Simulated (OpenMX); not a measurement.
**SnS2 (Berndtite-2T) under changes of volume**

One of the cells (22.880 Å³/atom); the others are scaled copies at fixed shape and fractional positions:

```
CELL_PARAMETERS angstrom
3.66310 0.00000 0.00000
-1.83155 3.17234 0.00000
0.00000 0.00000 5.90686
ATOMIC_POSITIONS crystal
Sn 0.00000 0.00000 0.00000
S 0.66667 0.33333 0.75000
S 0.33333 0.66667 0.25000
```

| Property | Result |
| --- | --- |
| Program | OpenMX 3.8.5 |
| Functional | PBE |
| Potentials or basis | OpenMX 2013 PBE set, Sn7.0-s3p2d2, S7.0-s2p2d1f1, fixed grid of 42 × 42 × 80 points |
| k mesh | 9 × 9 × 5 |
| Occupations | fermi-dirac, width 0.05 eV |
| Spin | no spin polarisation |

| volume (Å³/atom) | energy over the lowest point (meV/atom) | gap on the mesh (eV) | largest force (eV/Å) |
| --- | --- | --- | --- |
| 21.086 | ? | ? | ? |
| 21.535 | 82.79 | 1.49 | 1.156 |
| 21.983 | 54.87 | 1.45 | 0.904 |
| 22.880 | 17.28 | 1.38 | 0.456 |
| 23.329 | 6.40 | 1.33 | 0.259 |
| 23.778 | 0.00 | 1.29 | 0.077 |

Q: What does the run at 21.086 Å³/atom give?

A: Energy over the lowest point 117.63 meV/atom; gap on the mesh 1.53 eV; largest force 1.431 eV/Å.

Worked out: A Birch-Murnaghan fit of order 3 (a polynomial in V^(-2/3)) to the other rows has its minimum at 24.29 Å³/atom, just outside them, with B0 = V·E''(V) = 69 GPa and B' = 5.1 at fixed shape and positions, which overstates the stiffness. It gives 117.91 meV/atom at 21.086 Å³/atom, against the run's 117.63. A parabola through the other rows of the gap, of slope -1.48 eV per unit of ln V there, extrapolates to 1.52 eV, against the run's 1.53.

Energies are extrapolated to zero smearing.

Caveats: the basis has few d functions beyond the semicore shells, which can make volumes several per cent too large; spin-orbit coupling is left out, which moves the levels of the heavy elements; an odd mesh through Γ misses points on the zone boundary, where band edges often lie; this functional lacks dispersion, which binds the layers, so the pressure and a relaxed spacing across them are unreliable; the basis of atomic orbitals isn't converged, which shifts pressures, moduli and gaps; forces of over 1 eV/Å show positions far from the minimum, so gaps and moduli don't describe the material at rest (some runs).

Timing: 6 timed runs behind this (PBE single point; inputs of 3 atoms) took 2.3 to 3.1 min of wall time each (median 2.8 min), on one thread of Intel Xeon 6975P-C (Granite Rapids). Launch command: `openmx SnS2.dat -nt 1 > SnS2.std`. The hosts were shared, so the times are rough.
